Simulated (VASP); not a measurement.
# InTe (Pm-3m) in VASP: further runs

The runs below take InTe through single point, with PBE.

Program: VASP 6.6.1. These are calculated values, not measurements. Logs are shortened: lines on timing, memory, paths and dates and some standing lists are left out, and cuts for length are marked.

## (1) Starting point

Symmetry: Pm-3m, No. 221, cubic system. Conventional cell: a = 3.882 Å, b = 3.882 Å, c = 3.882 Å, α = 90.00°, β = 90.00°, γ = 90.00°. Te (site symmetry m-3m) is surrounded by 8 In at 3.36 Å. Around In (site symmetry m-3m) lie 8 Te at 3.36 Å.

The cell comes from a database or a generator and needn't be the stable form of this composition.

## (2) Single point, PBE

INCAR

```
PREC     = Accurate       # precision mode
ENCUT    = 500            # plane-wave cutoff, eV
EDIFF    = 1E-7           # SCF threshold, eV
ISMEAR   = 0              # smearing method
SIGMA    = 0.02           # smearing width, eV
LREAL    = False          # projectors in reciprocal space
LASPH    = True           # aspherical terms in the spheres
NELM     = 80             # most SCF steps
ALGO     = Fast           # electronic algorithm
ISIF     = 2              # what is computed and relaxed
LWAVE    = False          # write WAVECAR
LCHARG   = True           # write CHGCAR
GGA      = PE             # functional
LELF     = True           # ELF
LVHAR    = True         
NBANDS   = 16             # bands
```

KPOINTS

```
Automatic mesh
0
Gamma
  3 3 3
```

POSCAR

```
InTe
1.0
    3.8823560000      0.0000000000      0.0000000000
    0.0000000000      3.8823560000      0.0000000000
    0.0000000000      0.0000000000      3.8823560000
Te In
1 1
Direct
    0.5000000000      0.5000000000      0.5000000000
    0.0000000000      0.0000000000      0.0000000000
```

Potentials or basis: VASP PAW PBE potentials, release 64 (Te_GW, In_d_GW).

Launch:

```bash
$ cat potpaw_PBE.64/Te_GW/POTCAR potpaw_PBE.64/In_d_GW/POTCAR > POTCAR
$ mpirun -np 1 vasp_std > vasp.out
```

OUTCAR:

```text
PREC = Accurate
   ENCUT = 500
   EDIFF = 1E-7
   ISMEAR = 0
   LREAL = False
   LASPH = True
   NELM = 80
   ISIF = 2
   GGA = PE

 ion  position               nearest neighbor table
   1  0.500  0.500  0.500-   2 3.36   2 3.36   2 3.36   2 3.36   2 3.36   2 3.36   2 3.36   2 3.36

   2  0.000  0.000  0.000-   1 3.36   1 3.36   1 3.36   1 3.36   1 3.36   1 3.36   1 3.36   1 3.36

  LATTYP: Found a simple cubic cell.
 ALAT       =     3.8823560000

  Lattice vectors:

 A1 = (   3.8823560000,   0.0000000000,   0.0000000000)
 A2 = (   0.0000000000,   3.8823560000,   0.0000000000)
 A3 = (   0.0000000000,   0.0000000000,   3.8823560000)

Analysis of symmetry for initial positions (statically):
=====================================================================
 Subroutine PRICEL returns:
 Original cell was already a primitive cell.

 Routine SETGRP: Setting up the symmetry group for a
 simple cubic supercell.

 Subroutine GETGRP returns: Found 48 space group operations
 (whereof 48 operations were pure point group operations)
 out of a pool of 48 trial point group operations.

The static configuration has the point symmetry O_h .

Analysis of symmetry for dynamics (positions and initial velocities):
=====================================================================
 Subroutine PRICEL returns:
 Original cell was already a primitive cell.

 Routine SETGRP: Setting up the symmetry group for a
 simple cubic supercell.

 Subroutine GETGRP returns: Found 48 space group operations
 (whereof 48 operations were pure point group operations)
 out of a pool of 48 trial point group operations.

The dynamic configuration has the point symmetry O_h .

 Subroutine INISYM returns: Found 48 space group operations
 (whereof 48 operations are pure point group operations),
 and found     1 'primitive' translations

----------------------------------------------------------------------------------------

                                     Primitive cell

  volume of cell :      58.5175

  direct lattice vectors                    reciprocal lattice vectors
     3.882356000  0.000000000  0.000000000     0.257575555  0.000000000  0.000000000
     0.000000000  3.882356000  0.000000000     0.000000000  0.257575555  0.000000000
     0.000000000  0.000000000  3.882356000     0.000000000  0.000000000  0.257575555

  length of vectors
     3.882356000  3.882356000  3.882356000     0.257575555  0.257575555  0.257575555

  position of ions in fractional coordinates (direct lattice)
     0.500000000  0.500000000  0.500000000
     0.000000000  0.000000000  0.000000000
[... 58 lines left out ...]
   EDIFFG = 0.1E-05   stopping-criterion for IOM
   NSW    =      0    number of steps for IOM
   IBRION =     -1    ionic relax: 0-MD 1-quasi-New 2-CG
   NFREE  =      0    steps in history (QN), initial steepest desc. (CG)
   ISIF   =      2    stress and relaxation
   ISYM   =      2    0-nonsym 1-usesym 2-fastsym
   POTIM  = 0.5000    time-step for ionic-motion
   TEBEG  =    0.0;   TEEND  =   0.0 temperature during run
   PSTRESS=    0.0 pullay stress
   NELECT =      19.0000    total number of electrons
   NUPDOWN=      -1.0000    fix difference up-down
   EMIN   =  10.00;   EMAX   =-10.00  energy-range for DOS
   EFERMI =   0.00;   METHOD = LEGACY
   ISMEAR =     0;   SIGMA  =   0.02  broadening in eV -4-tet -1-fermi 0-gaus
   EFERMI_NEDOS =   21; number of points for ismear=-14 and -15
   IALGO  =     68    algorithm
   IMIX   =      4    mixing-type and parameters
     AMIX     =   0.40;   BMIX     =  1.00
     AMIX_MAG =   1.60;   BMIX_MAG =  1.00
  volume/ion in A,a.u.               =      29.26       197.45
  Fermi-wavevector in a.u.,A,eV,Ry     =   1.125202  2.126324 17.226072  1.266081
  Thomas-Fermi vector in A             =   2.261878
   LORBIT       =      0    0 simple, 1 ext, 2 COOP (PROOUT), +10 PAW based schemes
   GGA     = PE    functional components
   LHFCALC =     F    Hartree Fock is set to
   AEXX    =    0.0000 exact exchange contribution
   IVDW    =     0    specifies the selected vdW correction
   LEPSILON=     F    determine dielectric tensor
   LRPA    =     F    only Hartree local field effects (RPA)
 non-spin polarized calculation
 RMM-DIIS sequential band-by-band and
 Gauss-broadening in eV      SIGMA  =   0.02
  energy-cutoff  :      500.00
  volume of cell :       58.52
 maximum number of plane-waves:      1503
   NGX = 15   NGY = 15   NGZ = 15

 number of electron      18.9999991 magnetization

 Free energy of the ion-electron system (eV)
  ---------------------------------------------------
  ext. energy  EPLUGINS =         0.00000000
  ---------------------------------------------------
  free energy    TOTEN  =        -5.45273469 eV

  energy without entropy =       -5.44796791  energy(sigma->0) =       -5.45035130

 E-fermi :   5.7607     XC(G=0):  -9.7928

 val. band max:        5.2544320815   @ k =   0.3333   0.0000   0.0000
 cond. band min:       5.7651815479   @ k =   0.3333   0.3333   0.0000
 fundamental gap:      0.5107494665
 Fermi energy:         5.7606753068

 k-point     1 :       0.0000    0.0000    0.0000
  band No.  band energies     occupation
      1      -8.5276      2.00000
      2      -8.5276      2.00000
      3      -8.4333      2.00000
      4      -8.4333      2.00000
      5      -8.4333      2.00000
      6      -6.3250      2.00000
[... 53 lines left out ...]
      3      -8.4894      2.00000
      4      -8.4257      2.00000
      5      -8.4257      2.00000
      6      -4.5617      2.00000
[... 8 lines left out ...]
     15      16.6470      0.00000
     16      16.6470      0.00000

------------------------ aborting loop because EDIFF is reached ----------------------------------------

  FORCE on cell =-STRESS in cart. coord.  units (eV):
  Direction    XX          YY          ZZ          XY          YZ          ZX
  --------------------------------------------------------------------------------------
  -------------------------------------------------------------------------------------
  Total        0.7446834      0.7446834      0.7446834      0.0000000     -0.0000000      0.0000000
  in kB       20.3890119     20.3890119     20.3890119      0.0000000     -0.0000000      0.0000000
  external PRESSURE =      20.3890119 kB  Pullay stress =       0.0000000 kB

 VOLUME and BASIS-vectors are now :
 -----------------------------------------------------------------------------
  energy-cutoff  :      500.00
  volume of cell :       58.52
      direct lattice vectors                 reciprocal lattice vectors
     3.882356000  0.000000000  0.000000000     0.257575555  0.000000000  0.000000000
     0.000000000  3.882356000  0.000000000     0.000000000  0.257575555  0.000000000
     0.000000000  0.000000000  3.882356000     0.000000000  0.000000000  0.257575555

 POSITION                                       TOTAL-FORCE (eV/Angst)
 -----------------------------------------------------------------------------------
      1.94118      1.94118      1.94118         0.000000      0.000000      0.000000
      0.00000      0.00000      0.00000         0.000000      0.000000      0.000000
 -----------------------------------------------------------------------------------
    total drift:                               -0.000000      0.000000     -0.000000

  FREE ENERGIE OF THE ION-ELECTRON SYSTEM (eV)
  ---------------------------------------------------
  free  energy   TOTEN  =        -5.4527346941 eV

  energy  without entropy=       -5.4479679114  energy(sigma->0) =       -5.45035130
```

stdout:

```text
POSCAR found type information on POSCAR TeIn
 POSCAR found :  2 types and       2 ions
 scaLAPACK will be used
 LDA part: xc-table for (Slater+PW92), standard interpolation
 POSCAR, INCAR and KPOINTS ok, starting setup
 FFT: planning ... GRIDC
 FFT: planning ... GRID_SOFT
 FFT: planning ... GRID
 WAVECAR not read
 entering main loop
 num prob RMM:  22    -0.545272656294E+01   -0.24937E-05   -0.27353E-05   164   0.998E-02    0.159E-02
 num prob RMM:  29    -0.545273117386E+01   -0.12703E-06   -0.54318E-06   157   0.643E-02    0.142E-02
WARNING in EDDRMM: call to ZHEGV failed, returncode =   8  4      7
WARNING in EDDRMM: call to ZHEGV failed, returncode =   8  4     10
WARNING in EDDRMM: call to ZHEGV failed, returncode =   8  4      7
WARNING in EDDRMM: call to ZHEGV failed, returncode =   8  4      7
WARNING in EDDRMM: call to ZHEGV failed, returncode =   8  4      9
WARNING in EDDRMM: call to ZHEGV failed, returncode =   8  4      7
WARNING in EDDRMM: call to ZHEGV failed, returncode =   8  4      7
```

It took 27 s on 1 thread of Intel Xeon Platinum 8488C (Sapphire Rapids), shared host; peak memory 0.16 GiB.

Results:

```
Free energy            : -5.4527 eV
Pressure               : 2.0 GPa
Band gap on the k mesh : none (metal or under the smearing width)
```

Levels at points of the mesh, in eV from the Fermi level:
```tsv
k point	band 5	band 6	band 7	band 8	band 9	band 10	band 11	band 12	band 13	band 14
(0.00, 0.00, 0.00)	-14.19	-12.09	-3.22	-1.33	-1.33	-1.33	4.19	4.19	7.16	7.16
```

Caveat: the k mesh is coarse (spacing up to 0.54 Å⁻¹), so the values aren't converged. Spin-orbit coupling is left out, which matters for the levels of Te.

## (3) Single point, PBE

INCAR

```
PREC     = Accurate       # precision mode
ENCUT    = 400            # plane-wave cutoff, eV
EDIFF    = 1E-7           # SCF threshold, eV
ISMEAR   = 0              # smearing method
SIGMA    = 0.02           # smearing width, eV
LREAL    = False          # projectors in reciprocal space
LASPH    = True           # aspherical terms in the spheres
NELM     = 100            # most SCF steps
ALGO     = Normal         # electronic algorithm
ISIF     = 2              # what is computed and relaxed
LWAVE    = False          # write WAVECAR
LCHARG   = False          # write CHGCAR
GGA      = PE             # functional
NBANDS   = 16             # bands
```

KPOINTS

```
regular mesh
0
Gamma
  3 3 3
```

POSCAR is that of step 2.

Potentials or basis: VASP PAW PBE potentials, release 64 (Te_GW, In_d_GW).

Launch:

```bash
$ cat potpaw_PBE.64/Te_GW/POTCAR potpaw_PBE.64/In_d_GW/POTCAR > POTCAR
$ mpirun -np 1 vasp_std > vasp.out
```

It took 6 s on 1 thread of Intel Xeon 6975P-C (Granite Rapids), shared host; peak memory 0.16 GiB.

It converged, with:

- Free energy: -5.4478 eV
- Pressure: 1.6 GPa
- Band gap on the k mesh: none (metal or under the smearing width)

Levels at points of the mesh, in eV from the Fermi level:
```tsv
k point	band 6	band 7	band 8	band 9	band 10	band 11	band 12	band 13
(0.00, 0.00, 0.00)	-12.09	-3.22	-1.33	-1.33	-1.33	4.19	4.19	7.16
```

Caveat: the k mesh is coarse (spacing up to 0.54 Å⁻¹), so the values aren't converged.
